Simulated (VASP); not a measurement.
# MgSe (Fm-3m) in VASP: notebook

One crystal, MgSe, is run at these levels: PBE, r2SCAN; tasks: relaxation of cell and atoms, single point.

All numbers are computed with VASP 6.6.1; they aren't measurements. Logs are shortened: lines on timing, memory, paths and dates and some standing lists are left out, and cuts for length are marked.

### Step 1. Starting point

The structure is cubic, space group Fm-3m (No. 225). The conventional cell has a = 5.451 Å, b = 5.451 Å, c = 5.451 Å, α = 90.00°, β = 90.00°, γ = 90.00°. Mg (site symmetry m-3m) is surrounded by 6 Se at 2.73 Å. Se (site symmetry m-3m) is surrounded by 6 Mg at 2.73 Å.

### Step 2. Relaxation of cell and atoms, PBE

The input, INCAR:

```
SYSTEM = MgSe
  PREC = Accurate
  ENCUT = 520
  EDIFF = 1E-6
  ISMEAR = 0
  SIGMA = 0.03
  LREAL = .False.
  LASPH = .True.
  NELM = 120
  ALGO = Normal
  ISIF = 3
  LWAVE = .False.
  LCHARG = .False.
  GGA = PE
  IBRION = 2
  NSW = 90
  EDIFFG = -0.01
```

The input, KPOINTS:

```
regular mesh
0
Gamma
  8 8 8
  0 0 0
```

The input, POSCAR:

```
MgSe
1.0
    0.0000000000      2.7255001100      2.7255001100
    2.7255001100      0.0000000000      2.7255001100
    2.7255001100      2.7255001100      0.0000000000
Mg Se
1 1
Direct
    0.0000000000      0.0000000000      0.0000000000
    0.5000000000      0.5000000000      0.5000000000
```

Potentials or basis: VASP PAW PBE potentials, release 64 (Mg, Se).

The run is started by

```bash
$ cat potpaw_PBE.64/Mg/POTCAR potpaw_PBE.64/Se/POTCAR > POTCAR
$ mpirun -np 1 vasp_std > vasp.out
```

OUTCAR:

```text
SYSTEM = MgSe
   PREC = Accurate
   ENCUT = 520
   EDIFF = 1E-6
   ISMEAR = 0
   LREAL = .False.
   LASPH = .True.
   NELM = 120
   ISIF = 3
   GGA = PE
   IBRION = 2
   NSW = 90
   EDIFFG = -0.01

 ion  position               nearest neighbor table
   1  0.000  0.000  0.000-   2 2.73   2 2.73   2 2.73   2 2.73   2 2.73   2 2.73
   2  0.500  0.500  0.500-   1 2.73   1 2.73   1 2.73   1 2.73   1 2.73   1 2.73

  LATTYP: Found a face centered cubic cell.
 ALAT       =     5.4510002200

  Lattice vectors:

 A1 = (   0.0000000000,   2.7255001100,   2.7255001100)
 A2 = (   2.7255001100,   0.0000000000,   2.7255001100)
 A3 = (   2.7255001100,   2.7255001100,   0.0000000000)

Analysis of symmetry for initial positions (statically):
=====================================================================
 Subroutine PRICEL returns:
 Original cell was already a primitive cell.

 Routine SETGRP: Setting up the symmetry group for a
 face centered cubic supercell.

 Subroutine GETGRP returns: Found 48 space group operations
 (whereof 48 operations were pure point group operations)
 out of a pool of 48 trial point group operations.

The static configuration has the point symmetry O_h .

Analysis of symmetry for dynamics (positions and initial velocities):
=====================================================================
 Subroutine PRICEL returns:
 Original cell was already a primitive cell.

 Routine SETGRP: Setting up the symmetry group for a
 face centered cubic supercell.

 Subroutine GETGRP returns: Found 48 space group operations
 (whereof 48 operations were pure point group operations)
 out of a pool of 48 trial point group operations.

The dynamic configuration has the point symmetry O_h .

 Subroutine INISYM returns: Found 48 space group operations
 (whereof 48 operations are pure point group operations),
 and found     1 'primitive' translations

----------------------------------------------------------------------------------------

                                     Primitive cell

  volume of cell :      40.4919

  direct lattice vectors                    reciprocal lattice vectors
     0.000000000  2.725500110  2.725500110    -0.183452570  0.183452570  0.183452570
     2.725500110  0.000000000  2.725500110     0.183452570 -0.183452570  0.183452570
     2.725500110  2.725500110  0.000000000     0.183452570  0.183452570 -0.183452570

  length of vectors
     3.854439220  3.854439220  3.854439220     0.317749172  0.317749172  0.317749172

  position of ions in fractional coordinates (direct lattice)
[... 100 lines left out ...]
  volume/ion in A,a.u.               =      20.25       136.63
  Fermi-wavevector in a.u.,A,eV,Ry     =   0.953488  1.801831 12.369595  0.909140
  Thomas-Fermi vector in A             =   2.082148
   LORBIT       =      0    0 simple, 1 ext, 2 COOP (PROOUT), +10 PAW based schemes
   GGA     = PE    functional components
   LHFCALC =     F    Hartree Fock is set to
   AEXX    =    0.0000 exact exchange contribution
   IVDW    =     0    specifies the selected vdW correction
   LEPSILON=     F    determine dielectric tensor
   LRPA    =     F    only Hartree local field effects (RPA)
 conjugate gradient relaxation of ions
 non-spin polarized calculation
 Gauss-broadening in eV      SIGMA  =   0.03
  energy-cutoff  :      520.00
  volume of cell :       40.49
 maximum number of plane-waves:      1106
 NGX is ok and might be reduce to    30
   NGX = 15   NGY = 15   NGZ = 15

--------------------------------------- Ionic step        1  -------------------------------------------

 number of electron       8.0000001 magnetization

 Free energy of the ion-electron system (eV)
  ---------------------------------------------------
  ext. energy  EPLUGINS =         0.00000000
  ---------------------------------------------------
  free energy    TOTEN  =        -7.48343226 eV

  energy without entropy =       -7.48343226  energy(sigma->0) =       -7.48343226

------------------------ aborting loop because EDIFF is reached ----------------------------------------

  FORCE on cell =-STRESS in cart. coord.  units (eV):
  Direction    XX          YY          ZZ          XY          YZ          ZX
  --------------------------------------------------------------------------------------
  -------------------------------------------------------------------------------------
  Total        0.4830178      0.4830178      0.4830178      0.0000000      0.0000000      0.0000000
  in kB       19.1119558     19.1119558     19.1119558      0.0000000      0.0000000      0.0000000
  external PRESSURE =      19.1119558 kB  Pullay stress =       0.0000000 kB
[... 59 lines left out ...]
--------------------------------------- Ionic step        3  -------------------------------------------

 number of electron       7.9999999 magnetization

 Free energy of the ion-electron system (eV)
  ---------------------------------------------------
  ext. energy  EPLUGINS =         0.00000000
  ---------------------------------------------------
  free energy    TOTEN  =        -7.49039197 eV

  energy without entropy =       -7.49039197  energy(sigma->0) =       -7.49039197

 E-fermi :   3.1903     XC(G=0):  -9.3723

 val. band max:        2.9859202958   @ k =   0.0000   0.0000   0.0000
 cond. band min:       4.7385989229   @ k =   0.5000   0.5000   0.0000
 fundamental gap:      1.7526786270
 Fermi energy:         3.1903257685

 k-point     1 :       0.0000    0.0000    0.0000
  band No.  band energies     occupation
      1      -9.7994      2.00000
      2       2.9859      2.00000
      3       2.9859      2.00000
      4       2.9859      2.00000
      5       5.3911      0.00000
      6      10.4066      0.00000
      7      10.4066      0.00000
      8      10.4066      0.00000
[... 243 lines left out ...]
 k-point    24 :      -0.3750    0.2500    0.1250
  band No.  band energies     occupation
      1      -8.5871      2.00000
      2      -1.3010      2.00000
      3       0.8482      2.00000
      4       1.8249      2.00000
      5       7.6558      0.00000
      6       8.3485      0.00000
      7      10.6446      0.00000
      8      11.9183      0.00000

 [... further k-points ...]

------------------------ aborting loop because EDIFF is reached ----------------------------------------

  FORCE on cell =-STRESS in cart. coord.  units (eV):
  Direction    XX          YY          ZZ          XY          YZ          ZX
  --------------------------------------------------------------------------------------
  -------------------------------------------------------------------------------------
  Total       -0.0015822     -0.0015822     -0.0015822      0.0000000      0.0000000      0.0000000
  in kB       -0.0608081     -0.0608081     -0.0608081      0.0000000      0.0000000      0.0000000
  external PRESSURE =      -0.0608081 kB  Pullay stress =       0.0000000 kB
[... 17 lines left out ...]
  FREE ENERGIE OF THE ION-ELECTRON SYSTEM (eV)
  ---------------------------------------------------
  free  energy   TOTEN  =        -7.4903919688 eV

  energy  without entropy=       -7.4903919688  energy(sigma->0) =       -7.49039197

 reached required accuracy - stopping structural energy minimisation
```

It took 12 s on 1 thread of AMD EPYC 9R45 (Zen 5), shared host; peak memory 0.14 GiB.

What came out:

| Property | Result |
| --- | --- |
| Free energy | -7.4904 eV |
| Relaxed volume | 20.84 Å³/atom |
| Relaxed cell | a = 3.892 Å, b = 3.892 Å, c = 3.892 Å, α = 60.00°, β = 60.00°, γ = 60.00° |
| Space group after relaxing (to 0.05 Å) | Fm-3m (No. 225) |
| Energy gained by relaxing | 3.5 meV/atom |
| Ionic steps | 3 |
| Pressure after relaxing | 0.0 GPa |
| Band gap on the k mesh | 1.75 eV, indirect (least direct gap 2.41 eV) |

The path:
```csv
step,energy change (eV),largest force (eV/Å),pressure (GPa),volume (Å³)
1,0.0000,0.0000,1.91,40.49
2,-0.0067,0.0000,-0.34,41.92
3,-0.0070,0.0000,-0.01,41.69
```

Final structure:
```yaml
crystal:
  lattice:
    - [0.00000, 2.75208, 2.75208]
    - [2.75208, 0.00000, 2.75208]
    - [2.75208, 2.75208, 0.00000]
  atoms:
    - { symbol: Mg, position: [0.00000, 0.00000, 0.00000] }
    - { symbol: Se, position: [0.50000, 0.50000, 0.50000] }
```

Levels at points of the mesh, in eV from the valence-band top:
| k point | band 2 | band 3 | band 4 | band 5 | band 6 | band 7 |
| --- | --- | --- | --- | --- | --- | --- |
| (0.00, 0.00, 0.00) | 0.00 | 0.00 | 0.00 | 2.41 | 7.42 | 7.42 |
| (0.50, 0.00, 0.00) | -4.79 | -0.55 | -0.55 | 3.79 | 6.06 | 6.06 |
| (0.50, 0.50, 0.00) | -4.11 | -1.72 | -1.72 | 1.75 | 4.04 | 11.47 |

A k mesh can miss the band edges. Zero-point motion and thermal expansion aren't in these numbers.

### Step 3. Relaxation of cell and atoms, PBE

This run uses another cell than the first one, of 20.84 Å³/atom, 1.030 times its volume.

Edit INCAR of step 2 so:

```diff
@@ -3,3 +3,3 @@
   ENCUT = 520
-  EDIFF = 1E-6
+  EDIFF = 1E-7
   ISMEAR = 0
@@ -15,3 +15,4 @@
   IBRION = 2
-  NSW = 90
-  EDIFFG = -0.01
+  NSW = 60
+  EDIFFG = -0.005
+  POTIM = 0.3
```

KPOINTS is that of step 2.

The input, POSCAR:

```
MgSe                                    
1.0
    0.0000000000      2.7520764198      2.7520764198
    2.7520764198      0.0000000000      2.7520764198
    2.7520764198      2.7520764198      0.0000000000
  Mg              Se            
     1     1
Direct
     0.0000000000000000    0.0000000000000000    0.0000000000000000
     0.5000000000000000    0.5000000000000000    0.5000000000000000
```

Potentials or basis: VASP PAW PBE potentials, release 64 (Mg, Se).

The run is started by

```bash
$ cat potpaw_PBE.64/Mg/POTCAR potpaw_PBE.64/Se/POTCAR > POTCAR
$ mpirun -np 1 vasp_std > vasp.out
```

Run time: 7 s. Hardware: 1 thread of AMD EPYC 9R45 (Zen 5), shared host; peak memory 0.14 GiB.

It converged, with:

```
Free energy             : -7.4904 eV
Pressure after relaxing : 0.0 GPa
Band gap on the k mesh  : 1.75 eV, indirect (least direct gap 2.40 eV)
```

Final structure:
```
Mg Se
1.0
     0.00000    2.75208    2.75208
     2.75208    0.00000    2.75208
     2.75208    2.75208    0.00000
Mg Se
1 1
Direct
  0.00000 0.00000 0.00000
  0.50000 0.50000 0.50000
```

Levels at points of the mesh, in eV from the valence-band top:
```tsv
k point	band 1	band 2	band 3	band 4	band 5	band 6	band 7	band 8
(0.00, 0.00, 0.00)	-12.79	0.00	0.00	0.00	2.40	7.42	7.42	7.42
(0.50, 0.00, 0.00)	-11.73	-4.79	-0.55	-0.55	3.79	6.06	6.06	8.40
(0.50, 0.50, 0.00)	-11.43	-4.11	-1.72	-1.72	1.75	4.04	11.47	11.91
```

Caveat: the relaxation stopped at its first step, so nothing moved. A k mesh can miss the band edges.

### Step 4. Relaxation of cell and atoms, PBE

Edit INCAR of step 3 so:

```diff
@@ -3,3 +3,3 @@
   ENCUT = 520
-  EDIFF = 1E-7
+  EDIFF = 1E-6
   ISMEAR = 0
@@ -15,4 +15,3 @@
   IBRION = 2
-  NSW = 60
-  EDIFFG = -0.005
-  POTIM = 0.3
+  NSW = 90
+  EDIFFG = -0.01
```

The input, KPOINTS:

```
regular mesh
0
Gamma
  7 7 4
  0 0 0
```

The input, POSCAR:

```
MgSe
1.0
    4.2582008500      0.0000000000      0.0000000000
   -2.1291004200      3.6877101100      0.0000000000
    0.0000000000      0.0000000000      6.9090000000
Mg Se
2 2
Direct
    0.6666666700      0.3333333300      0.4990592000
    0.3333333300      0.6666666700      0.9990592000
    0.6666666700      0.3333333300      0.8761036300
    0.3333333300      0.6666666700      0.3761036300
```

The run is started by

```bash
$ cat potpaw_PBE.64/Mg/POTCAR potpaw_PBE.64/Se/POTCAR > POTCAR
$ mpirun -np 1 vasp_std > vasp.out
```

Run time: 47 s. Hardware: 1 thread of AMD EPYC 9R45 (Zen 5), shared host; peak memory 0.21 GiB.

The run converged. Its results:

| Property | Result |
| --- | --- |
| Free energy | -15.0601 eV |
| Relaxed volume | 26.90 Å³/atom |
| Relaxed cell | a = 4.253 Å, b = 4.253 Å, c = 6.871 Å, α = 90.00°, β = 90.00°, γ = 120.00° |
| Space group after relaxing (to 0.05 Å) | P6_3mc (No. 186) |
| Energy gained by relaxing | 0.3 meV/atom |
| Ionic steps | 5 |
| Pressure after relaxing | 0.0 GPa |
| Largest force after relaxing | 0.007 eV/Å |
| Band gap on the k mesh | 2.56 eV, direct |

Forces on the atoms (eV/Å):
```
Mg   0.000  0.000 -0.007
Mg   0.000  0.000 -0.007
Se   0.000  0.000  0.007
Se   0.000  0.000  0.007
```

The path:
| step | energy change (eV) | largest force (eV/Å) | pressure (GPa) | volume (Å³) |
| --- | --- | --- | --- | --- |
| 1 | 0.0000 | 0.0184 | -0.35 | 108.49 |
| 2 | -0.0011 | 0.0173 | 0.03 | 107.56 |
| 3 | -0.0011 | 0.0173 | 0.01 | 107.59 |
| 4 | -0.0012 | 0.0147 | 0.01 | 107.60 |
| 5 | -0.0014 | 0.0072 | 0.00 | 107.61 |

Final structure:
```
Mg Se
1.0
     4.25269    0.00000    0.00000
    -2.12634    3.68293    0.00000
     0.00000    0.00000    6.87090
Mg Se
2 2
Direct
  0.66667 0.33333 0.49844
  0.33333 0.66667 0.99844
  0.66667 0.33333 0.87673
  0.33333 0.66667 0.37673
```

Levels at points of the mesh, in eV from the valence-band top:
```
           k point  band 4  band 5  band 6  band 7  band 8  band 9  band 10  band 11  band 12
(0.00, 0.00, 0.00)   -0.48   -0.48   -0.06   -0.06    0.00    2.56     3.86     6.76     6.76
(0.00, 0.00, 0.50)   -1.96   -0.28   -0.28   -0.28   -0.28    4.08     4.08     6.89     6.89
```

As with any semilocal functional, this PBE gap is likely too small.

### Step 5. Relaxation of cell and atoms, PBE

Edit INCAR of step 4 so:

```diff
@@ -3,3 +3,3 @@
   ENCUT = 520
-  EDIFF = 1E-6
+  EDIFF = 1E-7
   ISMEAR = 0
@@ -15,3 +15,4 @@
   IBRION = 2
-  NSW = 90
-  EDIFFG = -0.01
+  NSW = 60
+  EDIFFG = -0.005
+  POTIM = 0.3
```

KPOINTS is that of step 4.

The input, POSCAR:

```
MgSe                                    
1.0
    4.2526857209     -0.0000000000     -0.0000000000
   -2.1263428555      3.6829338681      0.0000000000
    0.0000000000      0.0000000000      6.8709011968
  Mg              Se            
     2     2
Direct
     0.6666666699999979    0.3333333300000021    0.4984376111586569
     0.3333333300000021    0.6666666699999979    0.9984376111586569
     0.6666666699999979    0.3333333300000021    0.8767252188413438
     0.3333333300000021    0.6666666699999979    0.3767252188413438
```

The run is started by

```bash
$ cat potpaw_PBE.64/Mg/POTCAR potpaw_PBE.64/Se/POTCAR > POTCAR
$ mpirun -np 1 vasp_std > vasp.out
```

It took 34 s on 1 thread of AMD EPYC 9R45 (Zen 5), shared host; peak memory 0.21 GiB.

It converged, with:

```yaml
Free_energy: -15.0601 eV
Relaxed_volume: 26.90 Å³/atom
Relaxed_cell: a = 4.253 Å, b = 4.253 Å, c = 6.868 Å, α = 90.00°, β = 90.00°, γ = 120.00°
Space_group_after_relaxing_to_0.05_Å: P6_3mc (No. 186)
Energy_gained_by_relaxing: 0.0 meV/atom
Ionic_steps: 3
Pressure_after_relaxing: 0.0 GPa
Largest_force_after_relaxing: 0.004 eV/Å
Band_gap_on_the_k_mesh: 2.56 eV, direct
```

Forces in eV/Å, atoms in the order of the input:
```
Mg   0.000  0.000 -0.004
Mg   0.000  0.000 -0.004
Se   0.000  0.000  0.004
Se   0.000  0.000  0.004
```

Final structure:
```xyz
4
Lattice="4.2533 0.0000 0.0000 -2.1267 3.6835 0.0000 0.0000 0.0000 6.8678" Properties=species:S:1:pos:R:3 pbc="T T T"
Mg    2.1267    1.2278    3.4224
Mg    0.0000    2.4557    6.8563
Se    2.1267    1.2278    6.0220
Se    0.0000    2.4557    2.5881
```

Levels at points of the mesh, in eV from the valence-band top:
```csv
k point,band 5,band 6,band 7,band 8,band 9,band 10,band 11,band 12
"(0.00, 0.00, 0.00)",-0.49,-0.06,-0.06,0.00,2.56,3.85,6.75,6.75
"(0.00, 0.00, 0.50)",-0.28,-0.28,-0.28,-0.28,4.08,4.08,6.89,6.89
```

### Step 6. Single point, r2SCAN

The input, INCAR:

```
PREC = Accurate
ENCUT = 520
EDIFF = 1E-6
ISMEAR = 0
SIGMA = 0.03
LREAL = False
LASPH = True
NELM = 150
ALGO = Normal
ISIF = 2
LWAVE = False
LCHARG = False
METAGGA = R2SCAN
LMIXTAU = True
```

The input, KPOINTS:

```
Automatic mesh
0
Gamma
  7 7 4
```

The input, POSCAR:

```
MgSe                                    
1.0
    4.2533273998      0.0000000000      0.0000000000
   -2.1266636949      3.6834895783      0.0000000000
    0.0000000000      0.0000000000      6.8678497098
  Mg              Se            
     2     2
Direct
     0.6666666699999979    0.3333333300000021    0.4983163372601032
     0.3333333300000021    0.6666666699999979    0.9983163372601032
     0.6666666699999979    0.3333333300000021    0.8768464927398976
     0.3333333300000021    0.6666666699999979    0.3768464927398976
```

Potentials or basis: VASP PAW PBE potentials, release 64 (Mg, Se).

The run is started by

```bash
$ cat potpaw_PBE.64/Mg/POTCAR potpaw_PBE.64/Se/POTCAR > POTCAR
$ mpirun -np 1 vasp_std > vasp.out
```

Run time: 1.7 min. Hardware: 1 thread of AMD EPYC 9R45 (Zen 5), shared host; peak memory 0.22 GiB.

The run converged. Its results:

- Free energy: -42.8064 eV
- Pressure: -1.3 GPa
- Band gap on the k mesh: 3.23 eV, direct

Levels at points of the mesh, in eV from the valence-band top:
```csv
k point,band 4,band 5,band 6,band 7,band 8,band 9,band 10,band 11,band 12
"(0.00, 0.00, 0.00)",-0.50,-0.50,-0.06,-0.06,0.00,3.23,4.53,7.37,7.37
"(0.00, 0.00, 0.50)",-1.93,-0.29,-0.29,-0.29,-0.29,4.74,4.74,7.53,7.53
```

Caveat: the PAW data sets were made with another functional, which shifts forces and pressure a little. r2SCAN opens gaps a little over a GGA but as a rule still falls short of measured ones.

### Step 7. The runs side by side

```tsv
task	level	cell	k mesh	gap on the mesh (eV)	pressure (GPa)
relaxation of cell and atoms	PBE	relaxed	8 × 8 × 8	1.75	0.0
relaxation of cell and atoms	PBE	relaxed	7 × 7 × 4	2.56	0.0
single point	r2SCAN	P6_3mc, 26.9 Å³/atom	7 × 7 × 4	3.23	-1.3
```

Alike in all rows: potentials or basis VASP PAW PBE potentials, release 64 (Mg, Se); no spin polarisation; cutoff (eV) 520; smearing gaussian 0.03 eV.

Caveats: the relaxation stopped at its first step, so nothing moved (some runs); the PAW data sets were made with another functional, which shifts forces and pressure a little (some runs).

Total energies depend on the potentials used, so only differences within one code and one set of settings carry meaning.
